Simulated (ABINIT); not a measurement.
Set up this calculation in ABINIT 10.8.3 (patched build), as the native input.

| Item | Value |
| --- | --- |
| Task | band structure |
| Functional | TB-mBJ |
| Potentials or basis | JTH PAW LDA v2.0 |
| Cutoff | 653 eV |
| k mesh | 7 × 7 × 4 |
| Occupations | fermi-dirac, width 0.05 eV |
| Spin | no spin polarisation |
| Fine-grid cutoff | 1251.72 eV |

Crystal: ZrSeS.

```
Zr Se S
1.0
     3.75002    0.00000    0.00000
    -1.87501    3.24762    0.00000
     0.00000    0.00000    6.23482
Zr Se S
1 1 1
Direct
  0.00000 0.00000 0.01251
  0.66667 0.33333 0.75338
  0.33333 0.66667 0.23411
```

The cell comes from a database or a generator and needn't be the stable form of this composition.

The input as run:

run.abi

```
ndtset 2

pp_dirpath "./"
pseudos "Zr.LDA_PW-JTH.xml, Se.LDA_PW-JTH.xml, S.LDA_PW-JTH.xml"

acell 3.7500238339 3.7500238338 6.2348208942 Angstrom
rprim
     1.0000000000     0.0000000000     0.0000000000
    -0.5000000000     0.8660254038     0.0000000000
     0.0000000000     0.0000000000     1.0000000000
ntypat 3
znucl 40 34 16
natom 3
typat 1 2 3
xred
     0.0000000000     0.0000000000     0.0125095500
     0.6666666667     0.3333333333     0.7533784300
     0.3333333333     0.6666666667     0.2341120300

ecut 653.073270 eV
pawecutdg 46.0

ixc -208012
usekden 1
pawxcdev 0

occopt 3
tsmear 0.05 eV

nstep 100
diemix 0.3
optforces 0
optstress 0

iomode 3
prtwf 0
prteig 0
prtebands 0
enunit 1
prtden1 1
prtkden1 1

kptopt1 1
ngkpt1 7 7 4
nshiftk1 1
shiftk1 0.0 0.0 0.0
nband1 16
tolvrs1 1.0e-7

iscf2 -2
getden2 1
getkden2 1
nband2 22
nbdbuf2 4
tolwfr2 1.0e-11
kptopt2 -7
ndivsm2 6
prteig2 1
prtvol2 -3
kptbounds2
     0.0000000000     0.0000000000     0.0000000000
     0.5000000000     0.0000000000     0.0000000000
     0.3333333333     0.3333333333     0.0000000000
     0.0000000000     0.0000000000     0.0000000000
     0.0000000000     0.0000000000     0.5000000000
     0.5000000000     0.0000000000     0.5000000000
     0.3333333333     0.3333333333     0.5000000000
     0.0000000000     0.0000000000     0.5000000000
```

Potentials or basis: JTH PAW LDA v2.0.

Launch:

```console
$ abinit run.abi > log 2>&1
```

Results of the run:

```yaml
Band_gap_on_the_k_mesh: 1.23 eV, indirect (least direct gap 1.68 eV)
Band_gap_along_the_path: 1.19 eV, indirect (least direct gap 1.68 eV)
Valence_electrons_inside_the_program's_atomic_spheres: Zr 8.90; Se 4.04; S 3.63
```

Caveat: the constant c of TB-mBJ comes from the pseudo density here, which moves gaps by up to 0.3 eV between sets of potentials.

Run time: 5.2 min on 1 thread of AMD EPYC 9R45 96-Core Processor (Zen 5), on a shared host, peak memory 0.22 GiB.
